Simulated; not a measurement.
# NaBH4: the band gap up the ladder of functionals

An exercise on one series of results from a longer session: the logs are not shown, and one member is left open.

The runs shown are made with an electronic-structure code. PAW datasets, plane waves. The values are computed, spin-unpolarised, and not measurements.

## The structure to begin with

The cell was relaxed beforehand with r2SCAN+rVV10.

The symmetry is P4_2/nmc (No. 137, tetragonal); conventional cell a = 4.258 Å, c = 5.769 Å, 8.72 Å³ an atom. Around Na lie 12 H at 2.40–2.51 Å; around B lie 4 H at 1.22 Å; around H lie 1 B at 1.22 Å.

Structure file:

```
Na B H
1.0
     4.25814    0.00000    0.00000
     0.00000    4.25814    0.00000
     0.00000    0.00000    5.76934
Na B H
2 2 8
Direct
  0.50000 0.50000 0.50000
  0.00000 0.00000 0.00000
  0.50000 0.50000 0.00000
  0.00000 0.00000 0.50000
  0.99963 0.23444 0.37868
  0.00037 0.76556 0.37868
  0.23444 0.00037 0.62132
  0.49963 0.26556 0.12132
  0.26556 0.50037 0.87868
  0.76556 0.99963 0.62132
  0.73444 0.49963 0.87868
  0.50037 0.73444 0.12132
```

Set-up of the first run:

input.yaml reads:

```yaml
crystal:
  lattice:
    - [4.2581428719, 0.0, 0.0]
    - [0.0, 4.2581428719, 0.0]
    - [0.0, 0.0, 5.7693402692]
  atoms:
    - { symbol: Na, position: [0.5, 0.5, 0.5] }
    - { symbol: Na, position: [0.0, 0.0, 0.0] }
    - { symbol: B, position: [0.5, 0.5, 0.0] }
    - { symbol: B, position: [0.0, 0.0, 0.5] }
    - { symbol: H, position: [0.9996265215, 0.2344358692, 0.378684352] }
    - { symbol: H, position: [0.0003734785, 0.7655641308, 0.378684352] }
    - { symbol: H, position: [0.2344358692, 0.0003734785, 0.621315648] }
    - { symbol: H, position: [0.4996265215, 0.2655641308, 0.121315648] }
    - { symbol: H, position: [0.2655641308, 0.5003734785, 0.878684352] }
    - { symbol: H, position: [0.7655641308, 0.9996265215, 0.621315648] }
    - { symbol: H, position: [0.7344358692, 0.4996265215, 0.878684352] }
    - { symbol: H, position: [0.5003734785, 0.7344358692, 0.121315648] }
kpoints:
  mp_grid: { grid: [6, 6, 4] }
  band_path:
    path:
      - [[0.0, 0.0, 0.0], [2.992468082493e-52, 0.5, 8.859638591649e-34], [0.5, 0.5, 8.859638591649e-34], [0.0, 0.0, 0.0], [-4.041382262531e-85, 2.079647128654e-50, 0.5], [2.992468082493e-52, 0.5, 0.5], [0.5, 0.5, 0.5], [-4.041382262531e-85, 2.079647128654e-50, 0.5]]
      - [[2.992468082493e-52, 0.5, 8.859638591649e-34], [2.992468082493e-52, 0.5, 0.5]]
      - [[0.5, 0.5, 8.859638591649e-34], [0.5, 0.5, 0.5]]
    npoints: 10
hamiltonian:
  xc: pbe
scf:
  occupations: { method: fermi_dirac, width: 0.02 }
  n_extra_bands: 7
output:
  forces: true
  stress: true
  eigenvalues: true
```

Steps of the session up to this table: Band structure with PBE; r2SCAN at the same geometry; Single point with HSE06; Single point with PBE0.

One of the session's tables, all rows but one given; the rest of the session is left out.

```
 level  gap (eV)
   PBE      6.32
r2SCAN      6.81
 HSE06      7.59
  PBE0         ?
```

**Question.** Estimate the row for PBE0.

The run gave: gap (eV): 8.33. In the column «gap (eV)» it is the highest.

Meshes: PBE 6×6×4, r2SCAN 6×6×4, HSE06 4×4×4, PBE0 4×4×4

The gap runs from 6.32 eV (PBE) to 8.33 eV (PBE0). PBE reaches 83 % of the HSE06 value, and r2SCAN 90 %. PBE0 lies 0.74 eV above HSE06, which differs from it by screening the long-range exchange.

To keep in mind: Warnings in the runs' records: stress scf threshold loose, stress exchange threshold loose.

Wall time of the runs with 12 atoms in the input: r2SCAN single point, 43 s; PBE band structure, 49 s; PBE0 single point, 2 min; HSE06 single point, 2.5 min. They ran on one NVIDIA H100 GPU, with 2 threads of AMD EPYC 7R13 (Zen 3). Each time covers all that its run computed. The hosts were shared, so the times are rough. The program was a development build.
